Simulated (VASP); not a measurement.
**SmAs under changes of volume**

One of the cells (24.251 Å³/atom); the others are scaled copies at fixed shape and fractional positions:

```
Sm As
1.0
     3.87403    0.00000    0.00000
     0.00000    3.87403    0.00000
     0.00000    0.00000    3.23173
Sm As
1 1
Cartesian
  0.0000 0.0000 0.0000
  1.9370 1.9370 1.6159
```

The cell comes from a database or a generator and needn't be the stable form of this composition.

```yaml
Program: VASP 6.6.1
Functional: PBE
Potentials_or_basis: VASP PAW PBE potentials, release 64 (Sm, As)
Cutoff: 520 eV
k_mesh: 7 × 7 × 8
Occupations: fermi-dirac, width 0.05 eV
Spin: collinear spin, ferromagnetic start
Starting_moments: "[5.0, 0.0] μB"
```

| volume (Å³/atom) | energy over the lowest point (meV/atom) | pressure (GPa) |
| --- | --- | --- |
| 22.349 | 31.89 | 5.6 |
| 22.824 | 17.63 | 4.0 |
| 23.300 | 7.86 | 2.5 |
| 24.251 | 0.00 | 0.1 |
| 24.727 | ? | ? |
| 25.202 | 5.31 | -1.9 |

Question: What does the run at 24.727 Å³/atom give?

Answer: Energy over the lowest point 1.16 meV/atom; pressure -0.9 GPa.

Worked out: A Birch-Murnaghan fit of order 3 (a polynomial in V^(-2/3)) to the other rows has its minimum at 24.31 Å³/atom with B0 = V·E''(V) = 56 GPa and B' = 4.3 at fixed shape and positions, which overstates the stiffness. It gives 1.18 meV/atom at 24.727 Å³/atom, against the run's 1.16, and -dE/dV = -0.9 GPa, against -0.9.

Energies are extrapolated to zero smearing.

Caveats: the magnetic or orbital state may not be the lowest; without U or exact exchange the f levels are misplaced, which can close gaps and shift moments and volumes.

Timing: 6 timed runs behind this (PBE equation of state; inputs of 2 atoms) took 98 s to 1.8 min of wall time each (median 1.7 min), on one MPI rank of AMD EPYC 9R45 (Zen 5). Launch command: `mpirun -np 1 vasp_std > vasp.out`. The hosts were shared with other jobs, which can slow a run.
